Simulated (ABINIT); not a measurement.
Wanted: the native input for an ABINIT 10.8.3 (patched build) run.

```
Task                                            : equation of state
Functional                                      : WC
Potentials or basis                             : JTH PAW PBE v2.0
Cutoff                                          : 544 eV
k mesh                                          : 10 × 10 × 10
Occupations                                     : fermi-dirac, width 0.05 eV
Spin                                            : no spin polarisation
Fine-grid cutoff                                : 1088.46 eV
Exchange and correlation inside the PAW spheres : full angular mesh (pawxcdev 0, this build's default; the released program takes 1)
```

TaC:

```
CELL_PARAMETERS angstrom
0.00000 2.22300 2.22300
2.22300 0.00000 2.22300
2.22300 2.22300 0.00000
ATOMIC_POSITIONS crystal
Ta 0.00000 0.00000 0.00000
C 0.50000 0.50000 0.50000
```

These files were run (other wordings do the same):

run.abi

```
ndtset 7
getwfk -1
scalecart1 3*0.9795861087
scalecart2 3*0.9864848297
scalecart3 3*0.9932883884
scalecart4 3*1.0000000000
scalecart5 3*1.0066227096
scalecart6 3*1.0131594038
scalecart7 3*1.0196128224

pp_dirpath "./"
pseudos "Ta.GGA_PBE-JTH.xml, C.GGA_PBE-JTH.xml"

acell 3*1.0 Angstrom
rprim
     0.0000000000     2.2230000000     2.2230000000
     2.2230000000     0.0000000000     2.2230000000
     2.2230000000     2.2230000000     0.0000000000
ntypat 2
znucl 73 6
natom 2
typat 1 2
xred
     0.0000000000     0.0000000000     0.0000000000
     0.5000000000     0.5000000000     0.5000000000

ecut 20.0
pawecutdg 40.0

kptopt 1
ngkpt 10 10 10
nshiftk 1
shiftk 0.0 0.0 0.0

ixc 23

nband 13
occopt 3
tsmear 0.05 eV

nstep 100
tolvrs 1.0e-9

iomode 3
prtwf 1
prtden 0
prteig 0
prtebands 0
enunit 2
```

Potentials or basis: JTH PAW PBE v2.0.

The run is started by

```sh
$ abinit run.abi > log 2>&1
```

It gave:

```
Equilibrium volume                      : 10.99 Å³/atom
Bulk modulus                            : 341 GPa
Pressure derivative of the bulk modulus : 4.2
```

Caveat: pressures at fixed basis lie under the slope of the energies; the PAW data sets were made with another functional, which shifts forces and pressure a little.

It took 73 s on 1 thread of Arm Neoverse V1, on a shared host, peak memory 0.14 GiB.
